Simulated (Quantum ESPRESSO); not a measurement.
Write the native input for Quantum ESPRESSO 7.5 that does the following.

```yaml
Task: single point
Functional: PBE
Potentials_or_basis: SSSP 1.3 efficiency PBE
Cutoff: 816 eV
Density_cutoff: 5987 eV
k_mesh: 9 × 9 × 8
Occupations: fermi-dirac, width 0.05 eV
Spin: no spin polarisation
Mixing_beta: 0.5
Most_SCF_iterations: 120
SCF_threshold: 4e-10 Ry
```

Crystal: TiRh.

```
Rh Ti
1.0
     2.98800    0.00000    0.00000
     0.00000    2.98800    0.00000
     0.00000    0.00000    3.35000
Rh Ti
1 1
Direct
  0.99333 0.00013 0.00863
  0.48819 0.50090 0.50897
```

The cell isn't the ideal one: atoms moved at random, drawn with an rms of 0.05 Å.

One way to write it, as run:

pw.in

```
&CONTROL
  calculation = 'scf'
  prefix = 'pwscf'
  outdir = './tmp'
  pseudo_dir = './pseudo'
  tprnfor = .true.
  tstress = .true.
  disk_io = 'nowf'
/
&SYSTEM
  ibrav = 0
  nat = 2
  ntyp = 2
  ecutwfc = 60
  ecutrho = 440
  nbnd = 22
  occupations = 'smearing'
  smearing = 'fd'
  degauss = 0.00367493
/
&ELECTRONS
  conv_thr = 4d-10
  electron_maxstep = 120
  mixing_beta = 0.5
/
ATOMIC_SPECIES
Rh   102.9055 Rh_ONCV_PBE-1.0.oncvpsp.upf
Ti    47.8670 ti_pbe_v1.4.uspp.F.UPF
CELL_PARAMETERS angstrom
   2.9880000000    0.0000000000    0.0000000000
   0.0000000000    2.9880000000    0.0000000000
   0.0000000000    0.0000000000    3.3500000000
ATOMIC_POSITIONS crystal
Rh    -0.0066730000    0.0001280000    0.0086280000
Ti     0.4881910000    0.5009000000    0.5089750000
K_POINTS automatic
9 9 8 0 0 0
```

Potentials or basis: SSSP 1.3 efficiency PBE.

The run is started by

```console
$ OMP_NUM_THREADS=1 pw.x -in pw.in > pw.out
```

It gave:

```yaml
Pressure: 0.1 GPa
Largest_force: 0.061 eV/Å
Band_gap_on_the_k_mesh: none (metal or under the smearing width)
```

It took 3.3 min on 1 thread of Arm Neoverse V1 (shared host), peak memory 0.31 GiB.
